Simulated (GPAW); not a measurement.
Runs of GPAW 26.7.0 on TiRh. Symmetry: P4/mmm, No. 123, tetragonal system. The conventional cell has a = 2.988 Å, b = 2.988 Å, c = 3.350 Å, α = 90.00°, β = 90.00°, γ = 90.00°. Rh (site symmetry 4/mmm) is surrounded by 8 Ti at 2.70 Å and 4 Rh at 2.99 Å. Ti (site symmetry 4/mmm) has 8 Rh at 2.70 Å and 4 Ti at 2.99 Å as nearest neighbours. 

```csv
task,level,potentials or basis,cell,k mesh,band path,band points,gap on the mesh (eV),pressure (GPa),V0 of scaled cells (Å³/atom),B0 (GPa)
equation of state,LDA,"the program's PAW data sets (release 1.2.1) made for this functional, pw",as given,7 × 7 × 7,-,-,-,-,(a),225
band structure,LDA,"the program's PAW data sets (release 1.2.1) made for this functional, pw",as given,7 × 7 × 7,"GXMGZRAZ,XR,MA",60,-,-11.4,-,-
band structure,PBEsol,"PAW data sets generated in the run's folder for this functional, pw",as given,7 × 7 × 7,"GXMGZRAZ,XR,MA",60,-,-6.0,-,-
equation of state,PBEsol,"PAW data sets generated in the run's folder for this functional, pw",as given,9 × 9 × 8,-,-,-,-,14.55,(b)
single point,PBEsol,"PAW data sets generated in the run's folder for this functional, pw",as given,9 × 9 × 8,-,-,none,-5.9,-,-
single point,PBEsol,"PAW data sets generated in the run's folder for this functional, pw","atoms moved at random, drawn with an rms of 0.05 Å",9 × 9 × 8,-,-,none,-5.9,-,-
```

Alike in all rows: no spin polarisation; cutoff (eV) 600; smearing fermi-dirac 0.05 eV.

Task: Fill in the values left out.

Result: (a) 14.16; (b) 207.

Caveats: the cell was scaled at fixed shape and fractional positions, which overstates the stiffness of a crystal with free parameters, most of all of layers and chains (some runs).

A k mesh can miss the band edges, and the runs leave out spin-orbit coupling on Rh.

A gap of «none» marks a metal or a gap under the smearing width.

Wall times with 2 atoms in the input: LDA band structure, 43 s; PBEsol band structure, 47 s; PBEsol single point (2 runs), 46 s to 2.9 min each; LDA equation of state, 2.6 min; PBEsol equation of state, 4.8 min. They ran on one thread of Arm Neoverse V1. This isn't a like-for-like benchmark. The hosts were shared, so the times are rough.
